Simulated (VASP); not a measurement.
**CdTe in VASP: one cell, several levels of theory**

Aim: gap, levels, forces and stress of CdTe in the zincblende structure at fixed geometry. Runs: PBE, r2SCAN. The results are then set beside those of the unnamed code for the same cell.

Program: VASP 6.6.1. PAW datasets, plane waves. Calculated at 0 K for a non-magnetic cell.

## Step 1: Starting point

The cell comes from an earlier relaxation with r2SCAN in another program.

It is cubic, F-43m (No. 216); a = 6.560 Å in the conventional setting, 35.29 Å³ an atom. Around Cd lie 4 Te at 2.84 Å; around Te lie 4 Cd at 2.84 Å.

Coordinates:

Space group F-43m (No. 216). a = 6.560 Å, b = 6.560 Å, c = 6.560 Å, α = 90.00°, β = 90.00°, γ = 90.00°
```
atom  site  symmetry       x       y       z
  Cd    4a      -43m  0.0000  0.0000  0.0000
  Te    4d      -43m  0.2500  0.2500  0.7500
```

## Step 2: PBE

INCAR reads:

```
ENCUT = 520.000000
SIGMA = 0.020000
EDIFF = 1.00e-07
GGA = PE
PREC = Accurate
IBRION = -1
ISIF = 2
ISMEAR = -1
NBANDS = 16
NELM = 120
NSW = 0
LASPH = .TRUE.
LCHARG = .FALSE.
LWAVE = .FALSE.
LREAL = .FALSE.
```

KPOINTS reads:

```
KPOINTS created by Atomic Simulation Environment
0
Gamma
6 6 6
0 0 0
```

KPOINTS_OPT reads:

```
special points
6
Reciprocal
0.0000000000 0.0000000000 0.0000000000 1
-0.5000000000 -0.5000000000 0.0000000000 1
-0.3750000000 -0.3750000000 0.2500000000 1
-0.3750000000 0.0000000000 0.3750000000 1
0.0000000000 0.0000000000 0.5000000000 1
-0.5000000000 -0.2500000000 0.2500000000 1
```

POSCAR reads:

```
Cd Te
 1.0000000000000000
    -0.0000000000000000    3.2799551161722134    3.2799551161722134
     3.2799551161722134    0.0000000000000000    3.2799551161722134
     3.2799551161722134    3.2799551161722134    0.0000000000000000
 Cd  Te
   1   1
Cartesian
  0.0000000000000000  0.0000000000000000 -0.0000000000000000
  1.6399775580861065  1.6399775580861065  1.6399775580861065
```

The run uses the recommended PBE PAW datasets (18 valence electrons a neutral cell).

The run is started by

```console
$ mpirun -np 1 vasp_std
```

## Step 3: Single point with r2SCAN

INCAR reads:

```
ENCUT = 520.000000
SIGMA = 0.010000
EDIFF = 1.00e-07
ALGO = Normal
METAGGA = R2SCAN
PREC = Accurate
IBRION = -1
ISIF = 2
ISMEAR = 0
NBANDS = 16
NELM = 120
NSW = 0
LASPH = .TRUE.
LCHARG = .FALSE.
LWAVE = .FALSE.
LREAL = .FALSE.
```

KPOINTS is that of step 2.

KPOINTS_OPT is that of step 2.

POSCAR is that of step 2.

What does the calculation give? Wanted: for each run, gap; pressure; the unnamed code: gap; the unnamed code: pressure.

**Answer**, as computed:

```
 level  gap (eV)  pressure (GPa)  unnamed: gap (eV)  unnamed: pressure (GPa)
   PBE      0.66            1.12              0.66                    1.01
r2SCAN      1.15            0.07              1.16                   -0.03
```

The gap spans 0.66 eV (PBE) to 1.15 eV (r2SCAN). Spin-orbit coupling is left out, though the cell holds Te (Z = 52); in an element this heavy it can shift bands and gaps by tenths of an eV. A measured gap is 1.592 eV (an exciton energy, a little under the gap; 0 K; “Photoluminescence characteristics of Cd1-xMnxTe single crystals grown by the vertical Bridgman method”, 2012, pmc:3275455). The misses are: PBE -0.93, r2SCAN -0.44 eV; r2SCAN comes nearest. Levels not so marked lack spin-orbit coupling, so their miss is not the functional's alone. The calculation is for fixed nuclei; the measurement holds lattice motion too. At this one volume the pressure spans 0.1 GPa (r2SCAN) to 1.1 GPa (PBE): PBE wants the largest cell and r2SCAN the smallest. The two programs agree on the gap within 0.02 eV, far less than the spread between functionals. Each program uses its own PAW datasets and cutoff. VASP's cell holds 18 valence electrons and the unnamed code's 36.

**Sources of the measured values.**

**Q: What is the structure, and how large is the cell?**

A: The phase is cubic zinc blende, space group $F\bar{4}3m$, and the compiled cell edge at room temperature is $a = 6.4805 \pm 0.0004$ Å [1]. A static, zero-kelvin cell should be smaller by several thousandths of an ångström, because thermal expansion and zero-point motion both enlarge the measured one; that is well beyond the quoted uncertainty. In a nanocrystalline quantum-dot film on ZMO/CdS, annealed at low temperature, electron microscopy gives a (111) spacing of about $0.369$ nm [13]. This is a little over 1% below the spacing implied by the bulk cell, and is a doubtful guide to the ideal crystal.

**Q: What are the band gap and the nearby optical energies?**

A: The compiled gap is $1.606$ eV at 2 K [3], and the free-exciton binding energy is $10$ meV [6]. An exciton line therefore lies below the gap by that amount. Spin-orbit splitting raises the valence-band top, so a calculation without it should give a gap larger by about $0.3$ eV, other things being equal. Zero-point motion lowers the measured gap further. The $E_1$ transition is put at $3.44$ eV at 77 K and $3.28$ eV at room temperature [5], a fall of $0.16$ eV on warming.

**Q: What are the zone-centre phonons and the dielectric constants?**

A: Compiled room-temperature Raman values are $140$ cm$^{-1}$ for the TO mode and $169$ cm$^{-1}$ for the LO mode [2]. A second compilation has $140$ and $170$ cm$^{-1}$ [5], and infrared reflectivity also gives $140$ cm$^{-1}$ for TO [10]. The static relative permittivity is $10.2$ [4] and the high-frequency constant $7.2$ [7], both at room temperature. With the TO and LO frequencies above, they satisfy the Lyddane–Sachs–Teller relation to within a few per cent. Like the other figures from reference works, these suit a general comparison better than a fine test.

**Q: How stiff is the crystal, and how do its bands respond to shear?**

A: The compiled elastic constants are $C_{11} = 53.3$, $C_{12} = 36.5$ and $C_{44} = 20.4$ GPa [9]. The first two imply a bulk modulus of about $42$ GPa, as also tabulated [8]. For the valence-band shear deformation potential $b$, one paper quotes two earlier experimental results, $-1.05 \pm 0.01$ eV and $1.24$ eV, the second printed without a minus sign [12]. Their magnitudes differ by roughly $0.2$ eV. The same paper describes its own result as close to the first [12].

**Q: What happens under pressure?**

A: In a Bridgman-grown n-type single crystal compressed at room temperature, resistivity, carrier density and mobility change abruptly at about $4$ GPa [11]. The authors assign this to the transition to the rock-salt phase and find it in agreement with X-ray diffraction [11]. An onset seen on compression can lie above the equilibrium pressure that calculated enthalpies give.

Sources

[1] a printed reference work, on crystal structures and unit cells of minerals
[2] a printed reference work, on zone-centre phonons in semiconductors and insulators
[3] a printed reference work, on properties of compound semiconductors and elemental semiconductors
[4] a printed reference work, on semiconductor lattice properties for microwave transistors
[5] a printed reference work, on Raman scattering in narrow gap semiconductors
[6] a printed reference work, on luminescence-related properties of II-VI compound semiconductors
[7] a printed reference work, on mercury cadmium telluride alloy properties for infrared detectors
[8] a printed reference work, on semiconductor families for infrared photodetectors
[9] a printed reference work, on elastic constants of cubic semiconductor crystals
[10] a printed reference work, on infrared lattice optical properties of polar semiconductors
[11] "Hall-effect and resistivity measurements in CdTe and ZnTe at high pressure: Electronic structure of impurities in the zincblende phase and the semi-metallic or metallic character of the high-pressure phases" (2010, arXiv:1009.4304)
[12] "Angle-resolved optically detected magnetic resonance as a tool for strain determination in nanostructures" (2021, arXiv:2106.06451)
[13] "Study on the Aqueous CdTe Quantum Dots Solar Device Deposited by Blade Coating on Magnesium Zinc Oxide Window Layer" (2022, doi:10.3390/nano12091523)

From “Photoluminescence characteristics of Cd1-xMnxTe single crystals grown by the vertical Bridgman method”, 2012, pmc:3275455, for a bulk crystal of CdTe at 0 K: band gap 1.592 eV (an exciton energy, a little under the gap).

Wall time of the runs with 2 atoms in the input: PBE single point, 28 s; r2SCAN single point, 74 s. They ran on one MPI rank of Intel Xeon Platinum 8488C. Each time covers all that its run computed. The hosts were shared, so the times are rough.
